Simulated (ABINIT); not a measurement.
# MoP (P-6m2) in ABINIT: reference runs, part 2 of 2

ABINIT 10.8.3 (patched build). The steps go on from the part before.

## (4) Equation of state, PBE

run.abi

```
# Datasets: one volume each
ndtset 7
getwfk -1
scalecart1 3*0.9795861087
scalecart2 3*0.9864848297
scalecart3 3*0.9932883884
scalecart4 3*1.0000000000
scalecart5 3*1.0066227096
scalecart6 3*1.0131594038
scalecart7 3*1.0196128224

# Pseudopotentials
pp_dirpath "./"
pseudos "Mo.GGA_PBE-JTH.xml, P.GGA_PBE-JTH.xml"

# Structure
acell 3*1.0
rprim
     6.0905872997     0.0000000000     0.0000000000
    -3.0452936498     5.2746033255     0.0000000000
     0.0000000000     0.0000000000     6.0301160637
ntypat 2
znucl 42 15
natom 2
typat 1 2
xred
     0.0000000000     0.0000000000     0.0000000000
     0.3333333333     0.6666666667     0.5000000000

# Plane-wave basis
ecut 20.0
pawecutdg 40.0

# k points
kptopt 1
ngkpt 10 10 8
nshiftk 1
shiftk 0.0 0.0 0.0

# Exchange and correlation
ixc 11

# Bands and occupations
nband 14
occopt 3
tsmear 0.05 eV

# SCF cycle
nstep 100
tolvrs 1.0e-9

# Output
iomode 3
prtwf 1
prtden 0
prteig 0
prtebands 0
```

Potentials or basis: JTH PAW PBE v2.0.

Launch:

```
$ abinit run.abi > log 2>&1
```

run.abo:

```text
.Version 10.8.3 of ABINIT
 DATASET    1 : space group P-6 m 2 (#187); Bravais hP (primitive hexag.)
================================================================================
 Values of the parameters that define the memory need for DATASET  1.
     intxc =       0    ionmov =       0      iscf =      17    lmnmax =      18
     lnmax =       6     mgfft =      27  mpssoang =       3    mqgrid =    3001
     natom =       2  nloc_mem =       2    nspden =       1   nspinor =       1
    nsppol =       1      nsym =      12    n1xccc =       1    ntypat =       2
    occopt =       3   xclevel =       2
       mpw =         802          nfft =       17496          nkpt =          70
 PAW method is used; the additional fine FFT grid is defined by:
   mgfftf=        36    nfftf =     46656
================================================================================
================================================================================
[... 71 lines left out ...]
 DATASET    7 : space group P-6 m 2 (#187); Bravais hP (primitive hexag.)
================================================================================
 Values of the parameters that define the memory need for DATASET  7.
     intxc =       0    ionmov =       0      iscf =      17    lmnmax =      18
     lnmax =       6     mgfft =      27  mpssoang =       3    mqgrid =    3001
     natom =       2  nloc_mem =       2    nspden =       1   nspinor =       1
    nsppol =       1      nsym =      12    n1xccc =       1    ntypat =       2
    occopt =       3   xclevel =       2
       mpw =         888          nfft =       19683          nkpt =          70
 PAW method is used; the additional fine FFT grid is defined by:
   mgfftf=        36    nfftf =     46656
================================================================================
================================================================================

--------------------------------------------------------------------------------
------------- Echo of variables that govern the present computation ------------
--------------------------------------------------------------------------------
 -outvars: echo values of preprocessed input variables --------
            acell      1.0000000000E+00  1.0000000000E+00  1.0000000000E+00 Bohr
              amu      9.59400000E+01  3.09737620E+01
             ecut      2.00000000E+01 Hartree
           getwfk          -1
                       outvar_i_n : Printing only first  50 k-points.
              ixc          11
           jdtset        1    2    3    4    5    6    7
                       outvar_i_n : Printing only first  50 k-points.
         kptrlatt       10    0    0      0   10    0      0    0    8
          kptrlen1     4.72561434E+01
          kptrlen2     4.75889441E+01
          kptrlen3     4.79171541E+01
          kptrlen4     4.82409285E+01
          kptrlen5     4.85604142E+01
          kptrlen6     4.88757504E+01
          kptrlen7     4.91870693E+01
            natom           2
            nband          14
           ndtset           7
            ngfft1         27      27      24
            ngfft2         27      27      24
            ngfft3         27      27      27
            ngfft4         27      27      27
            ngfft5         27      27      27
            ngfft6         27      27      27
            ngfft7         27      27      27
          ngfftdg          36      36      36
             nkpt          70
            nstep         100
             nsym          12
           ntypat           2
                       prtocc : prtvol=0, do not print more k-points.
[... 41 lines left out ...]
           xangst5     0.0000000000E+00  0.0000000000E+00  0.0000000000E+00
                       1.7755742716E-11  1.8731234538E+00  1.6060665321E+00
           xangst6     0.0000000000E+00  0.0000000000E+00  0.0000000000E+00
                       1.7870971585E-11  1.8852869338E+00  1.6164958277E+00
           xangst7     0.0000000000E+00  0.0000000000E+00  0.0000000000E+00
                       1.7984712115E-11  1.8972954546E+00  1.6267922570E+00
            xcart1     0.0000000000E+00  0.0000000000E+00  0.0000000000E+00
                       3.2652362920E-11  3.4446187644E+00  2.9535089649E+00
            xcart2     0.0000000000E+00  0.0000000000E+00  0.0000000000E+00
                       3.2883066487E-11  3.4688774422E+00  2.9743090091E+00
            xcart3     0.0000000000E+00  0.0000000000E+00  0.0000000000E+00
                       3.3109699247E-11  3.4928014911E+00  2.9948221334E+00
            xcart4     0.0000000000E+00  0.0000000000E+00  0.0000000000E+00
                       3.3332483244E-11  3.5164022170E+00  3.0150580319E+00
            xcart5     0.0000000000E+00  0.0000000000E+00  0.0000000000E+00
                       3.3553490895E-11  3.5396903277E+00  3.0350258856E+00
            xcart6     0.0000000000E+00  0.0000000000E+00  0.0000000000E+00
                       3.3771241900E-11  3.5626759737E+00  3.0547343980E+00
            xcart7     0.0000000000E+00  0.0000000000E+00  0.0000000000E+00
                       3.3986180351E-11  3.5853687892E+00  3.0741918296E+00
             xred      0.0000000000E+00  0.0000000000E+00  0.0000000000E+00
                       3.3333333333E-01  6.6666666667E-01  5.0000000000E-01
            znucl       42.00000   15.00000

================================================================================

 chkinp: Checking input parameters for consistency, jdtset=   1.

 chkinp: Checking input parameters for consistency, jdtset=   2.
[... 40 lines left out ...]
 getcut: wavevector=  0.0000  0.0000  0.0000  ngfft=  36  36  36
         ecut(hartree)=     40.000   => boxcut(ratio)=   2.11936

--- Pseudopotential description ------------------------------------------------
- pspini: atom type   1  psp file is ./Mo.GGA_PBE-JTH.xml
 Pseudopotential format is: paw10
 basis_size (lnmax)=  6 (lmn_size= 18), orbitals=   0   0   1   1   2   2
 Spheres core radius: rc_sph= 2.20740211
 Shapefunction is SIN type: shapef(r)=[sin(pi*r/rshp)/(pi*r/rshp)]**2
 Radius for shape functions =  1.91008465
 Compensation charge density is not taken into account in XC energy/potential

- pspini: atom type   2  psp file is ./P.GGA_PBE-JTH.xml
 Pseudopotential format is: paw10
 basis_size (lnmax)=  4 (lmn_size=  8), orbitals=   0   0   1   1
 Spheres core radius: rc_sph= 1.60765221
 Shapefunction is SIN type: shapef(r)=[sin(pi*r/rshp)/(pi*r/rshp)]**2
 Radius for shape functions =  1.60765221
 Compensation charge density is not taken into account in XC energy/potential

   5.34875619E+02                                ecore*ucvol(ha*bohr**3)
--------------------------------------------------------------------------------

[... 1240 lines left out ...]
-Cartesian components of stress tensor (GPa)         [Pressure= -9.3204E+00 GPa]
- sigma(1 1)=  8.12821702E+00  sigma(3 2)=  0.00000000E+00
- sigma(2 2)=  8.12821702E+00  sigma(3 1)=  0.00000000E+00
- sigma(3 3)=  1.17048703E+01  sigma(2 1)= -3.61482801E-09

== END DATASET(S) ==============================================================
================================================================================

 -outvars: echo values of variables after computation  --------
            acell      1.0000000000E+00  1.0000000000E+00  1.0000000000E+00 Bohr
           etotal1    -7.5556968690E+01
           etotal2    -7.5559149899E+01
           etotal3    -7.5560558447E+01
           etotal4    -7.5561272072E+01
           etotal5    -7.5561362180E+01
           etotal6    -7.5560890142E+01
           etotal7    -7.5559914344E+01
            fcart1    -1.8052499284E-28  6.2535691926E-28 -0.0000000000E+00
                       1.8052499284E-28 -6.2535691926E-28 -0.0000000000E+00
            fcart2    -4.4815634750E-29  2.5874318787E-29 -0.0000000000E+00
                       4.4815634750E-29 -2.5874318787E-29 -0.0000000000E+00
            fcart3    -2.2254334356E-29  1.2848545931E-29 -0.0000000000E+00
                       2.2254334356E-29 -1.2848545931E-29 -0.0000000000E+00
            fcart4    -2.2104971907E-29  2.1695929518E-28 -0.0000000000E+00
                       2.2104971907E-29 -2.1695929518E-28 -0.0000000000E+00
            fcart5    -1.3175724149E-28 -1.7749685064E-28 -0.0000000000E+00
                       1.3175724149E-28  1.7749685064E-28 -0.0000000000E+00
[... 38 lines left out ...]
                       0.0000000000E+00  0.0000000000E+00 -1.2286550669E-13
           xangst1     0.0000000000E+00  0.0000000000E+00  0.0000000000E+00
                       1.7278886328E-11  1.8228137491E+00  1.5629296354E+00
           xangst2     0.0000000000E+00  0.0000000000E+00  0.0000000000E+00
                       1.7400969398E-11  1.8356508886E+00  1.5739365447E+00
           xangst3     0.0000000000E+00  0.0000000000E+00  0.0000000000E+00
                       1.7520898289E-11  1.8483109500E+00  1.5847916226E+00
           xangst4     0.0000000000E+00  0.0000000000E+00  0.0000000000E+00
                       1.7638790504E-11  1.8607999163E+00  1.5954999989E+00
           xangst5     0.0000000000E+00  0.0000000000E+00  0.0000000000E+00
                       1.7755742716E-11  1.8731234538E+00  1.6060665321E+00
           xangst6     0.0000000000E+00  0.0000000000E+00  0.0000000000E+00
                       1.7870971585E-11  1.8852869338E+00  1.6164958277E+00
           xangst7     0.0000000000E+00  0.0000000000E+00  0.0000000000E+00
                       1.7984712115E-11  1.8972954546E+00  1.6267922570E+00
             xred      0.0000000000E+00  0.0000000000E+00  0.0000000000E+00
                       3.3333333333E-01  6.6666666667E-01  5.0000000000E-01
 Calculation completed.
```

Results:

| Property | Result |
| --- | --- |
| Equilibrium volume | 14.54 Å³/atom |
| Bulk modulus at fixed shape and positions | 224 GPa |
| Pressure derivative of the bulk modulus | 4.4 |

Energy against volume, from the lowest point:
```csv
volume (Å³/atom),energy (meV/atom)
13.492,59.78
13.779,30.10
14.066,10.94
14.353,1.23
14.640,0.00
14.927,6.42
15.214,19.70
```

Caveat: pressures at fixed basis lie under the slope of the energies; the cell was scaled at fixed shape and fractional positions, which overstates the stiffness of a crystal with free parameters, most of all of layers and chains.

## (5) Overview

```csv
task,cell,gap on the mesh (eV),pressure (GPa)
single point,as given,none,2.8
single point,"atoms moved at random, drawn with an rms of 0.05 Å",none,3.0
equation of state,as given,-,-
```

Alike in all rows: level PBE; potentials or basis JTH PAW PBE v2.0; no spin polarisation; k mesh 10 × 10 × 8; cutoff (eV) 544; smearing fermi-dirac 0.05 eV.

Caveats: pressures at fixed basis lie under the slope of the energies (some runs); the cell was scaled at fixed shape and fractional positions, which overstates the stiffness of a crystal with free parameters, most of all of layers and chains (some runs).

Absolute energies hang on the potentials; compare differences alone.
